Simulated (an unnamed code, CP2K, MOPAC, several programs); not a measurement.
Energy against volume for WO3 (started from an entry of an open crystallographic database), at fixed shape and fractional coordinates, computed by several methods (PBE and r2SCAN, where shown, with plane waves in the unnamed code); the cell shown is that of r2SCAN. With free coordinates or axes held, a curve is too stiff, and on another method's shape its minimum isn't the method's own volume. The symmetry is P4/nmm (No. 129, tetragonal); a = 5.300 Å, c = 3.969 Å in the conventional setting, 13.94 Å³ an atom. Around W lie 6 O at 1.74–2.23 Å; around O lie 2 W at 1.89 Å; around O lie 2 W at 1.74–2.23 Å. Spin-unpolarised throughout; all numbers are computed. Energies count from each curve's lowest point; fits are third-order Birch-Murnaghan.

```
W O
1.0
     5.30049    0.00000    0.00000
     0.00000    5.30049    0.00000
     0.00000    0.00000    3.96941
W O
2 6
Cartesian
  2.6502 0.0000 3.6917
  0.0000 2.6502 0.2777
  1.3251 3.9754 0.0000
  3.9754 3.9754 0.0000
  3.9754 1.3251 0.0000
  1.3251 1.3251 0.0000
  2.6502 0.0000 1.9525
  0.0000 2.6502 2.0169
```

r2SCAN, on the shape of its own relaxed cell:
```tsv
V (Å³/atom)	E (meV/atom)
13.104	42.66
13.522	10.10
13.940	0.00
14.358	9.00
14.777	34.21
```
V₀ = 13.94 Å³ an atom and B₀ = 243 GPa.

PBE/DZVP (CP2K), on the shape of the cell shown:

| V (Å³/atom) | E (meV/atom) |
| --- | --- |
| 12.267 | 206.98 |
| 13.104 | 52.74 |
| 13.940 | 0.00 |
| 14.777 | 23.27 |
| 15.613 | 97.52 |

The points scatter about the fit by more than 0.3 meV an atom, so no fit is quoted.

PBE/SZV (CP2K), on the shape of the cell shown:

| V (Å³/atom) | E (meV/atom) |
| --- | --- |
| 12.267 | 409.39 |
| 13.104 | 167.18 |
| 13.940 | 40.41 |
| 14.777 | 0.00 |
| 15.613 | 18.40 |

The points scatter about the fit by more than 0.3 meV an atom, so no fit is quoted.

**Question.** PBE, on the shape of its own relaxed cell, gives
```csv
V (Å³/atom),E (meV/atom)
13.467,39.70
13.896,9.41
14.326,0.00
14.756,8.40
15.186,31.84
```
What equilibrium volume and bulk modulus follow?

**Answer.** V₀ = 14.33 Å³ an atom and B₀ = 220 GPa.

PM7 (MOPAC), on the shape of the cell shown, as a cluster of 96 atoms at the zone centre:
```
V (Å³/atom)  E (meV/atom)
     12.267        698.28
     13.104        301.35
     13.940         81.55
     14.777          0.00
     15.613         17.81
```
The points scatter about the fit by more than 0.3 meV an atom, so no fit is quoted.

Wall times, where recorded: PBE single point in the unnamed code (5 runs, 8 atoms), 3.5 to 4 s each on 2 threads; r2SCAN single point in the unnamed code (5 runs, 8 atoms), 8.4 to 9.2 s each on 2 threads. They ran on Arm Neoverse V1. The hosts were shared, and the unnamed code was a development build.
